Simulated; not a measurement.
## A short bond in GeAs

```xyz
2
Lattice="-1.8575 1.8575 2.9160 1.8575 -1.8575 2.9160 1.8575 1.8575 -2.9160" Properties=species:S:1:pos:R:3 pbc="T T T"
Ge    0.0000    0.0000    0.0000
As    0.0000    0.0000    2.4144
```

The cell is entry 1528444 of the Crystallography Open Database, unrelaxed.

Its shortest bond, of 2.414 Å between atom 1 (Ge) and the nearest image of atom 2 (As), is scaled by moving both atoms along it, with the cell held. The force apart is half the difference of the two atoms' forces along the bond; it holds the pull and push of their other neighbours too.

Level of theory: DFT with PBE, scalar-relativistic, in the program; a Γ-centred 11×11×11 k mesh, Fermi–Dirac smearing of 0.05 eV, no spin polarisation. LAPW: all electrons, basis error target 1 meV/atom; PAW: frozen-core files, cutoff 420 eV.

Energies are extrapolated to zero smearing and count from the unscaled cell; pressure is positive in compression; gaps take the mesh and a band path. No temperature or zero-point motion is included.

```csv
bond (Å),force apart (eV/Å),P LAPW (GPa),ΔE LAPW (eV/atom),P PAW − LAPW (GPa),ΔE PAW − LAPW (meV/atom),force PAW − LAPW (eV/Å)
2.414,0.69,3.62,0.000,-0.02,0.0,0.002
2.270,2.55,7.00,0.112,0.00,0.1,0.004
2.125,5.33,13.14,0.393,0.03,0.7,0.014
1.690,?,65.9,3.475,-0.37,-1.3,-0.173
```

(1) Give the missing entry: row "1.690", column "force apart (eV/Å)".

(2) How do the Löwdin populations by LAPW change from the unscaled cell to the last row, on the two atoms of the bond?

Answers

(1) 29.00.

(2) Ge1 4s 1.56 → 1.37, Ge1 4p 2.41 → 2.61, As2 4s 1.64 → 1.47, As2 4p 3.36 → 3.52 electrons an atom. These are projections on the shells that the free atoms fill; 0.06 e a cell lies outside them at the start and 0.10 e at the end.

Timing: 7 timed runs behind this (inputs of 2 atoms) needed 14 s to 4.9 min of wall time each (median 72 s), on one thread of Arm Neoverse V1. Launch command: `dft run input.yaml --threads 1 --pin off --max-ram 2048MiB --backend cpu --events-out ev --progress --plain --runs-dir out`. The hosts were shared, and the program was a development build.
